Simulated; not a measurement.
# BN: the effect of functional

The system is BN.

```
N B
1.0
     2.54724    0.00000    0.00000
    -1.27362    2.20597    0.00000
     0.00000    0.00000    6.76584
N B
2 2
Direct
  0.66667 0.33333 0.25000
  0.33333 0.66667 0.75000
  0.66667 0.33333 0.75000
  0.33333 0.66667 0.25000
```

The cell isn't the ideal one: volume scaled by 1.06.

Alike in all runs:

| Property | Result |
| --- | --- |
| Program | unnamed code |
| Task | single point |
| Potentials or basis | all-electron LAPW, scalar-relativistic |
| Basis error allowed | 0.002 eV/atom |
| k mesh | 12 × 12 × 4 |
| Occupations | fermi-dirac, width 0.05 eV |
| Spin | no spin polarisation |

Problem. One run gave: gap on the mesh 4.76 eV; pressure -12.2 GPa. Which functional did it use?
A. LDA
B. r2SCAN
C. PBEsol

Solution. B.

```csv
functional,cutoff,gap on the mesh (eV),pressure (GPa)
LDA,463 eV (chosen from the basis error),4.03,-15.5
PBEsol,461 eV (chosen from the basis error),4.12,-11.0
r2SCAN,461 eV (chosen from the basis error),4.76,-12.2
```

Caveats: this functional lacks dispersion, which binds the layers, so the pressure and a relaxed spacing across them are unreliable (some runs).

A k mesh can miss the band edges.

Wall-clock times with 4 atoms in the input: PBEsol single point, 8.4 s on 2 threads of Arm Neoverse V1; LDA single point, 9 s on 2 threads of Arm Neoverse V2; r2SCAN single point, 10 s on 2 threads of Arm Neoverse V2. This isn't a like-for-like benchmark. The hosts were shared with other jobs. The program was a development build.
